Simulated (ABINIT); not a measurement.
NbC (Niobocarbide): single point with PBE

NbC (Niobocarbide):

```
Nb C
1.0
     0.00000    2.23455    2.23455
     2.23455    0.00000    2.23455
     2.23455    2.23455    0.00000
Nb C
1 1
Direct
  0.00000 0.00000 0.00000
  0.50000 0.50000 0.50000
```

```yaml
Program: ABINIT 10.8.3 (patched build)
Task: single point
Functional: PBE
Potentials_or_basis: JTH PAW PBE v2.0
Cutoff: 544 eV
k_mesh: 8 × 8 × 8
Occupations: fermi-dirac, width 0.05 eV
Spin: no spin polarisation
Fine-grid_cutoff: 1088.46 eV
Exchange_and_correlation_inside_the_PAW_spheres: full angular mesh (pawxcdev 0, this build's default; the released program takes 1)
```

```
Pressure                                              : 2.7 GPa
Band gap on the k mesh                                : none (metal or under the smearing width)
Valence electrons inside the program's atomic spheres : Nb 10.16; C 2.44
```

Levels at points of the mesh, in eV from the Fermi level:
```tsv
k point	band 5	band 6	band 7	band 8	band 9	band 10	band 11	band 12	band 13
(0.00, 0.00, 0.00)	-13.57	-1.44	-1.44	-1.44	-0.36	-0.36	-0.36	0.22	0.22
(0.50, 0.00, 0.00)	-9.91	-7.69	-5.26	-5.26	2.01	2.01	3.44	5.64	8.79
(0.50, 0.50, 0.00)	-12.24	-4.31	-3.98	-1.45	-1.45	1.85	3.10	3.10	6.34
```

It took 9.1 s on 1 thread of Arm Neoverse V2 (shared host), peak memory 0.1 GiB.
